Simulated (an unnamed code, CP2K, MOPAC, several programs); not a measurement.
Energy against volume for VInO4 (P2/c) from a database structure, at fixed shape and fractional coordinates, computed by several methods (PBE and r2SCAN, where shown, with plane waves in the unnamed code); the cell shown is that of r2SCAN. With free coordinates or axes held, a curve is too stiff, and on another method's shape its minimum isn't the method's own volume. The symmetry is P2/c (No. 13, monoclinic); conventional cell a = 4.737 Å, b = 5.631 Å, c = 4.942 Å, β = 92.1°, 10.98 Å³ an atom. Around V lie 6 O at 1.73–2.10 Å; around In lie 6 O at 2.08–2.30 Å; around O lie 2 V at 1.85–2.10 Å and 1 In at 2.08 Å; around O lie 1 V at 1.73 Å and 2 In at 2.15–2.30 Å. No spin polarisation and no zero-point or thermal motion. Energies count from each curve's lowest point; fits are third-order Birch-Murnaghan.

```
V In O
1.0
     4.73738    0.00000    0.01944
     0.00000    5.63130    0.00000
    -0.20556    0.00000    4.93753
V In O
2 2 8
Cartesian
  -0.0514 4.6123 1.2344
  -0.1542 1.0190 3.7031
  2.3173 1.6863 1.2441
  2.2145 3.9450 3.7129
  0.9027 0.5448 2.2555
  3.7319 0.5448 0.2327
  3.6291 5.0865 2.7015
  0.7999 5.0865 4.7243
  1.0973 3.5113 1.9255
  3.5373 3.5113 0.5627
  3.4346 2.1200 3.0314
  0.9945 2.1200 4.3943
```

Q: PBE/SZV (CP2K), on the shape of the cell shown, gives

| V (Å³/atom) | E (meV/atom) |
| --- | --- |
| 9.661 | 334.71 |
| 10.320 | 143.33 |
| 10.979 | 39.87 |
| 11.637 | 0.00 |
| 12.296 | 7.06 |

What equilibrium volume and bulk modulus follow?

A: V₀ = 11.85 Å³ an atom and B₀ = 184 GPa.

light PBE (260 eV and a coarse mesh), on the shape of the cell shown:
```csv
V (Å³/atom),E (meV/atom)
10.100,84.79
10.540,25.26
10.979,24.30
11.418,0.00
11.857,28.00
12.296,71.01
```
The points scatter about the fit by more than 0.3 meV an atom, since at so low a cutoff the number of plane waves jumps with the volume, so no fit is quoted.

Q: PBE, on the shape of its own relaxed cell, gives

| V (Å³/atom) | E (meV/atom) |
| --- | --- |
| 10.698 | 28.28 |
| 11.039 | 6.71 |
| 11.381 | 0.00 |
| 11.722 | 5.92 |
| 12.064 | 22.57 |

What equilibrium volume and bulk modulus follow?

A: V₀ = 11.38 Å³ an atom and B₀ = 197 GPa.

PBE/DZVP (CP2K), on the shape of the cell shown:
```tsv
V (Å³/atom)	E (meV/atom)
9.661	225.28
10.320	76.94
10.979	9.29
11.637	0.00
12.296	33.93
```
V₀ = 11.42 Å³ an atom and B₀ = 199 GPa.

Q: PM7 (MOPAC), on the shape of the cell shown, as a cluster of 96 atoms at the zone centre, gives
```
V (Å³/atom)  E (meV/atom)
      9.661        305.92
     10.320        105.82
     10.979         13.81
     11.637          0.00
     12.296         39.53
```
What equilibrium volume and bulk modulus follow?

A: V₀ = 11.45 Å³ an atom and B₀ = 251 GPa.

Wall times, where recorded: PBE single point in the unnamed code (11 runs, 12 atoms), 2.3 to 17 s each on 2 threads. They ran on Arm Neoverse N1. Each time covers all that its run computed. The hosts were shared, so the times are rough. The unnamed code was a development build.
